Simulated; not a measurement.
A (100) slab of HfS (P-6m2 (No. 187)), 8 planes, outer planes S (top) and Hf (bottom), with 8 atoms (Hf4S4) in a surface cell of A = 11.729 Å², as cut from the bulk:

```
CELL_PARAMETERS angstrom
3.39856 0.00000 0.00000
0.00000 3.45118 0.00000
0.00000 0.00000 25.79187
ATOMIC_POSITIONS crystal
Hf 0.50000 0.00000 0.29079
S 0.50000 0.50000 0.36687
Hf 0.00000 0.00000 0.40490
S 0.00000 0.50000 0.48098
Hf 0.50000 0.00000 0.51902
S 0.50000 0.50000 0.59510
Hf 0.00000 0.00000 0.63313
S 0.00000 0.50000 0.70921
```

These are results of DFT PBE, scalar-relativistic, plane waves, PAW, not measurements. Plane waves to 420 eV, a k mesh through Γ of 10×10×1 on the computed 8-atom cell and Gaussian smearing (0.10 eV); no spin polarisation. The cell repeats along c with a dipole correction in the vacuum.

Against the same 8 atoms in the bulk, the slab as cut lies 4.346 eV higher and the relaxed slab 4.040 eV higher.

Q: Work out the surface energy before and after relaxation.

A: The slab has two faces, so γ = (E_slab − N·E_bulk)/(2A), the mean of both. As cut: 4.346/(2 × 11.729) = 0.1853 eV/Å², and 1 eV/Å² = 16.02 J/m², so γ = 2.97 J/m². Relaxed: 4.040/(2 × 11.729) = 0.1722 eV/Å² = 2.76 J/m². Relaxation recovers 7 % of the cost of cutting.

Q: What is the ideal work of this cut, per area?

A: Griffith's ideal work is 2γ: 5.94 J/m² if the new faces stay rigid, 5.52 J/m² if they relax. Other cuts parallel to this plane can cost less. One thickness was run, 8 planes, so γ can still shift with it.

Wall times, where recorded: PBE single point (2 runs, 2 to 8 atoms), 14 to 64 s each on one thread of Intel Xeon 6975P-C (Granite Rapids); PBE cell relaxation (2 atoms), 92 s on one thread of AMD EPYC 7571; PBE relaxation (8 atoms), 5.7 min on one thread of Intel Xeon 6975P-C (Granite Rapids). Each time covers all that its run computed. The hosts were shared with other jobs. The program was a development build.
